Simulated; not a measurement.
A relaxed cell of Ti₃C₂ is given with its symmetry left out. The cell was found from a structure generator's guess, not taken from experiment.

Theory: DFT PBE, scalar-relativistic, plane waves, PAW. Cutoff 420 eV, Γ-centred mesh, Gaussian smearing, no spin polarisation.

```yaml
crystal:
  lattice:
    - [4.10235, 0.00000, 0.00000]
    - [0.00000, 4.10235, 0.00000]
    - [0.00000, 0.00000, 4.26060]
  atoms:
    - { symbol: Ti, position: [0.50000, 0.00000, 0.96223] }
    - { symbol: Ti, position: [0.00000, 0.50000, 0.96223] }
    - { symbol: Ti, position: [0.50000, 0.50000, 0.39789] }
    - { symbol: C, position: [0.50000, 0.50000, 0.87909] }
    - { symbol: C, position: [0.00000, 0.00000, 0.10775] }
```

The zero of energy is the elements' standard structures at the same level; no fitted shifts are applied.

Question: Find its symmetry and describe it.

Answer: P4mm (No. 99). Conventional cell: a = 4.102 Å, c = 4.261 Å. Ti on a site of symmetry 2mm is surrounded by 4 C at 2.08–2.14 Å and 6 Ti at 2.77–2.90 Å; Ti on a site of symmetry 4mm is surrounded by 1 C at 2.05 Å, 1 C at 2.21 Å and 4 Ti at 2.77 Å; C on its first site is surrounded by 5 Ti at 2.05–2.08 Å and 1 Ti at 2.21 Å; around C on its second site lie 4 Ti at 2.14 Å.

Question: How far does it lie from the elements in energy?

Answer: −0.02 eV/atom. The formation energy is too near zero to say whether this cell lies below the elements.

Question: Is it a metal?

Answer: Yes, bands cross the Fermi level on the 10×10×10 mesh.

The last run used a 10×10×10 mesh for its 5-atom cell and Gaussian smearing of 0.10 eV. For metals, differences of a few meV/atom aren't resolved. The cell is a metal run without spin; a magnetic state may lie lower. The reference form of C is held partly by dispersion forces, which this level lacks. Symmetry constrained the relaxation, so the result can be a saddle point. Another cell of Ti3C2 relaxed alike, in P6_3/mmc (a Materials Project cell), lies 0.69 eV/atom lower, so this cell isn't the stable form at this level.

Wall time of the runs, where recorded: PBE single point (2 runs, 5 atoms), 2.1 to 10 s each; PBE cell relaxation (4 runs, 5 to 10 atoms), 21 s to 7.6 min each. They ran on one thread of AMD EPYC 9R45 (Zen 5). Launch command: `dft run input.yaml --threads 1 --pin off --max-ram 2560MiB --backend cpu --events-out ev --progress --plain --runs-dir out`. This isn't a like-for-like benchmark. The hosts were shared, so the times are rough. The program was a development build.
